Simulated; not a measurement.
NiSe (Sederholmite), 4 atoms in the cell. The structure is hexagonal, space group P6_3/mmc (No. 194). Conventional cell: a = 3.661 Å, b = 3.661 Å, c = 5.356 Å, α = 90.00°, β = 90.00°, γ = 120.00°. Around Se (site symmetry -6m2) lie 6 Ni at 2.50 Å. Ni (site symmetry -3m) is surrounded by 6 Se at 2.50 Å and 2 Ni at 2.68 Å. 

- Program: an electronic-structure code
- Task: relaxation of cell and atoms
- Functional: BLYP
- Potentials or basis: built-in PAW
- Cutoff: 420 eV (not typed: the program's choice for these potentials)
- k mesh: 8 × 8 × 5
- Occupations: fermi-dirac, width 0.05 eV
- Spin: collinear spin, ferromagnetic start
- Starting moments: [0.0, 0.0, 1.0, 1.0] μB

Potentials or basis: built-in PAW.

Command:

```bash
$ dft run input.yaml --threads 2 --pin off --max-ram 5632MiB --backend cpu --events-out ev --progress --plain --runs-dir out
```

Hardware: 2 threads of Intel(R) Xeon(R) Platinum 8488C (Sapphire Rapids) (shared host).

Task: Estimate the wall time of this run.

Result: Run time: 24 s on 2 threads of Intel(R) Xeon(R) Platinum 8488C (Sapphire Rapids), with other jobs on the host, peak memory 0.53 GiB. Counts: scf iterations 57, plane waves 1279, k points 30, bands 42, ion steps 5.
